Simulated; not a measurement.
The calculation used DFT PBE, scalar-relativistic, plane waves, PAW. Settings: cutoff 420 eV, Γ-centred meshes spaced at most about 0.3 Å⁻¹, and about 0.25 Å⁻¹ or finer for metals (2π included), Gaussian smearing. No spin polarisation.

All energies are static (0 K, no zero-point motion).

Compare these two cells of LiSi, each relaxed at this level.

A.

```yaml
crystal:
  lattice:
    - [2.76805, 0.00000, 0.00000]
    - [-1.38403, 2.39721, 0.00000]
    - [0.00000, 0.00000, 4.29669]
  atoms:
    - { symbol: Li, position: [0.66667, 0.33333, 0.50000] }
    - { symbol: Si, position: [0.33333, 0.66667, 0.00000] }
```

B.

```yaml
crystal:
  lattice:
    - [-4.67093, 4.67093, 2.87066]
    - [4.67093, -4.67093, 2.87066]
    - [4.67093, 4.67093, -2.87066]
  atoms:
    - { symbol: Li, position: [0.81489, 0.76051, 0.21620] }
    - { symbol: Li, position: [0.51051, 0.79432, 0.44562] }
    - { symbol: Li, position: [0.54432, 0.59869, 0.78380] }
    - { symbol: Li, position: [0.34869, 0.06489, 0.55438] }
    - { symbol: Li, position: [0.93511, 0.48949, 0.28380] }
    - { symbol: Li, position: [0.23949, 0.45568, 0.05438] }
    - { symbol: Li, position: [0.20568, 0.65131, 0.71620] }
    - { symbol: Li, position: [0.40131, 0.18511, 0.94562] }
    - { symbol: Si, position: [0.42287, 0.33085, 0.31330] }
    - { symbol: Si, position: [0.08085, 0.26755, 0.40798] }
    - { symbol: Si, position: [0.01755, 0.10957, 0.68670] }
    - { symbol: Si, position: [0.85957, 0.67287, 0.59202] }
    - { symbol: Si, position: [0.32713, 0.91915, 0.18670] }
    - { symbol: Si, position: [0.66915, 0.98245, 0.09202] }
    - { symbol: Si, position: [0.73245, 0.14043, 0.81330] }
    - { symbol: Si, position: [0.89043, 0.57713, 0.90798] }
```

Question: Which would you expect to be lower, and how large is the difference?

Answer: B is lower, by 182 meV/atom. A has space group P-6m2 (No. 187), 14.3 Å³/atom and no gap on its mesh; B has space group I4_1/a (No. 88), 15.7 Å³/atom and no gap. Counting Si atoms around Li (those within 1.25 times the shortest such distance or 1.15 times the sum of covalent radii), A has Li 6 and B has Li 8. B holds Si–Si bonds in all directions (shortest 2.42 Å); in A the shortest Si–Si distance is 2.77 Å, near bonding range too. The lower one is the more open, so pressure narrows the difference. In A, Li is surrounded by 6 Si at 2.68 Å and 6 Li at 2.77 Å; around Si lie 6 Li at 2.68 Å and 6 Si at 2.77 Å. In B, Li has 4 Si at 2.63–2.73 Å, 1 Li at 2.70 Å, 1 Si at 2.89 Å, 5 Li at 2.93–3.06 Å and 3 Si at 3.09–3.26 Å; around Si lie 3 Si at 2.42–2.50 Å, 4 Li at 2.63–2.73 Å, 1 Li at 2.89 Å and 3 Li at 3.09–3.26 Å. Origin: A, invented; B, reached from a measured cell (COD).

Cells relaxed within their symmetry can be saddle points.
